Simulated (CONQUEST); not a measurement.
**TePb under changes of volume**

One of the cells (33.730 Å³/atom); the others are scaled copies at fixed shape and fractional positions:

```
Pb Te
1.0
     4.56932    0.00000    0.00000
     0.00000    4.56932    0.00000
     0.00000    0.00000    6.46200
Pb Te
2 2
Direct
  0.00000 0.00000 0.00000
  0.50000 0.50000 0.50000
  0.00000 0.00000 0.50000
  0.50000 0.50000 0.00000
```

| Item | Value |
| --- | --- |
| Program | CONQUEST 1.3 |
| Functional | LDA |
| Potentials or basis | PseudoDojo NC LDA, DZP, grid of 48 × 48 × 64 points |
| k mesh | 6 × 6 × 4 |
| Occupations | fermi-dirac, width 0.05 eV |
| Spin | no spin polarisation |

```csv
volume (Å³/atom),energy over the lowest point (meV/atom),pressure (GPa),gap on the mesh (eV)
31.706,?,?,?
32.380,0.00,0.5,0.65
33.055,0.18,-0.5,0.69
33.730,4.51,-1.5,0.73
34.404,12.30,-2.2,0.76
35.079,23.13,-2.9,0.79
35.753,36.49,-3.5,0.82
```

**Question.** What does the run at 31.706 Å³/atom give?

**Answer.** Energy over the lowest point 4.28 meV/atom; pressure 1.6 GPa; gap on the mesh 0.60 eV.

Worked out: A Birch-Murnaghan fit of order 3 (a polynomial in V^(-2/3)) to the other rows has its minimum at 32.68 Å³/atom with B0 = V·E''(V) = 51 GPa and B' = 6.4. It gives 4.59 meV/atom at 31.706 Å³/atom, against the run's 4.28, and -dE/dV = 1.7 GPa, against 1.6. A straight line through the other rows of the gap, of slope 1.7 eV per unit of ln V, extrapolates to 0.62 eV, against the run's 0.60.

Energies are extrapolated to zero smearing.

Caveats: spin-orbit coupling is left out, which as a rule narrows the gap of such compounds by several tenths of an eV; the basis of atomic orbitals isn't converged, which shifts pressures, moduli and gaps; the run breaks the cell's symmetry a little (some runs).

A mesh can miss the band edges.

Cost: 7 timed runs behind this (LDA equation of state) took 34 to 35 s of wall time each (median 34 s), on one thread of Intel Xeon Platinum 8488C (Sapphire Rapids). Launch command: `Conquest`. The hosts were shared, so the times are rough.
